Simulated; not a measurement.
Here is a calculation.

input.yaml

```yaml
crystal:
  lattice:
    - [4.15, 0.0, 0.0]
    - [-2.075, 3.5940054257, 0.0]
    - [0.0, 0.0, 6.737]
  atoms:
    - { symbol: Cd, position: [0.6666666667, 0.3333333333, 0.5] }
    - { symbol: Cd, position: [0.3333333333, 0.6666666667, 0.0] }
    - { symbol: S, position: [0.6666666667, 0.3333333333, 0.875] }
    - { symbol: S, position: [0.3333333333, 0.6666666667, 0.375] }
kpoints:
  mp_grid: { grid: [7, 7, 4] }
  band_path:
    path:
      - [0.0, 0.0, 0.0]
      - [0.5, 0.0, 0.0]
      - [0.3333333333, 0.3333333333, 0.0]
      - [0.0, 0.0, 0.0]
      - [0.0, 0.0, 0.5]
      - [0.5, 0.0, 0.5]
      - [0.3333333333, 0.3333333333, 0.5]
      - [0.0, 0.0, 0.5]
    npoints: 6
scf:
  occupations: { method: fermi_dirac, width: 0.05 }
hamiltonian:
  xc: r2scan
  pseudopotentials: { kind: all_electron, lapw: { basis_error: 0.002 } }
output:
  forces: true
  stress: true
  eigenvalues: true
```

Potentials or basis: all-electron LAPW, scalar-relativistic.

Command:

```console
$ dft run input.yaml --threads 2 --pin off --max-ram 8192MiB --backend cpu --events-out ev --progress --plain --runs-dir out
```

(1) Predict the pressure.

(2) What does it give for the largest force?

(3) Estimate the band gap along the path.

(4) Estimate the band gap on the k mesh.

Answers

(1) 0.7 GPa.

(2) 0.071 eV/Å.

(3) 1.66 eV, direct.

(4) 1.66 eV, direct.

**The experiment to reproduce.**

From “Isotope dependence of band-gap energy”, 2008, arxiv:0807.2152, for a bulk crystal of CdS: band gap 2.5809 ± 0.0002 eV.

A measured gap of CdS is 2.5809 eV (quoted in “Isotope dependence of band-gap energy”, 2008, arxiv:0807.2152); the calculated 1.66 eV misses it by -0.92 eV. Spin-orbit coupling on Cd is left out. The value is that of r2SCAN, without temperature or zero-point motion.

Run time: a run of the r2SCAN band structure behind this (4 atoms in its input) needed 18 s of wall time on 2 threads of Intel Xeon at 2.6 GHz (Ice Lake), with a peak memory of 0.51 GiB. The host was shared, and the program was a development build.
